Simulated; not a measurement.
## BaAu2: checking dH/dP = V

All numbers below come from DFT PBEsol, scalar-relativistic, plane waves, PAW. (420 eV cutoff, 12×12×10 k-mesh, Gaussian smearing of 0.10 eV, no spin polarisation)

Reference structure (relaxed):

```
Ba Au
1.0
     4.78378    0.00000    0.00000
    -2.39189    4.14288    0.00000
     0.00000    0.00000    4.10890
Ba Au
1 2
Direct
  0.00000 0.00000 0.00000
  0.33333 0.66667 0.50000
  0.66667 0.33333 0.50000
```

Cell and atoms were relaxed at each target pressure within the start's symmetry (P6/mmm), at zero temperature; other phases can be more stable under pressure. H = E + PV with P the target; E is the free energy at the smearing used, whose derivative the pressure is, per atom and counted from zero pressure. The mesh named is that at zero pressure; some other pressures ran on another.

Spin–orbit coupling is left out, which can shift energies with elements as heavy as these.

| P (GPa) | V (Å³/atom) | E − E0 (meV) | H − H0 (meV) |
| --- | --- | --- | --- |
| 0 | 27.144 | 0.0 | 0.0 |
| 3 | 25.504 | 14.5 | 492.0 |
| 8 | 23.455 | 83.1 | 1254.3 |
| 15 | 21.447 | 223.5 | 2231.4 |
| 30 | 19.060 | 538.7 | 4107.5 |
| 60 | 16.902 | 1123.9 | 7453.7 |

Question: Thermodynamics gives dH/dP = V along a relaxed path. Integrate V over P by the trapezoid rule and compare with the computed enthalpies.

Answer: With 1 eV/Å³ = 160.22 GPa, each step adds the mean volume times ΔP / 160.22:
```csv
P (GPa),∫V dP (meV),H − H0 (meV),difference (meV)
3,492.9,492.0,0.9
8,1256.9,1254.3,2.6
15,2237.8,2231.4,6.4
30,4133.9,4107.5,26.4
60,7500.8,7453.7,47.1
```

V(P) curves upward, so the trapezoid rule runs high; integrating a smooth curve through the same points (P as a polynomial of degree 4 in ln V) puts that excess at about 46.4 meV at 60 GPa, against the 47.1 meV found.

Question: At 60 GPa, how much of the enthalpy change is stored energy and how much is the PV term?

Answer: E rises by 1124 meV/atom and PV is 60 × 16.902 / 160.22 = 6330 meV/atom, so PV makes 85 % of ΔH. So between rival structures at high pressure a small difference in volume can outweigh the difference in energy: 1 % of this volume is worth 63.3 meV/atom at this pressure.

Question: What bulk modulus do the lowest pressures give, and how is the compression shared among the axes?

Answer: From the pressures that the runs reached, -3.02 GPa (29.243 Å³) and 3.00 GPa (25.504 Å³), B = −ΔP/Δln V = 6.02 / 0.1368 = 44 GPa, a mean over that range. The linear compressibilities −Δln(length)/ΔP are 2.08 along a, 2.08 along b, 18.56 along c (in TPa⁻¹). With fixed angles they add up to 1/B: 22.71 against 22.71. Softest: c, at 82 % of the volume change per axis.

Time and hardware: 7 of the runs behind this (inputs of 3 atoms) took 65 to 90 s of wall time each (median 79 s), on one thread of Arm Neoverse V2. For example: PBEsol cell relaxation, 65 s. Launch command: `dft run input.yaml --threads 1 --pin off --max-ram 2560MiB --backend cpu --events-out ev --progress --plain --runs-dir out`. The hosts were shared, and the program was a development build.
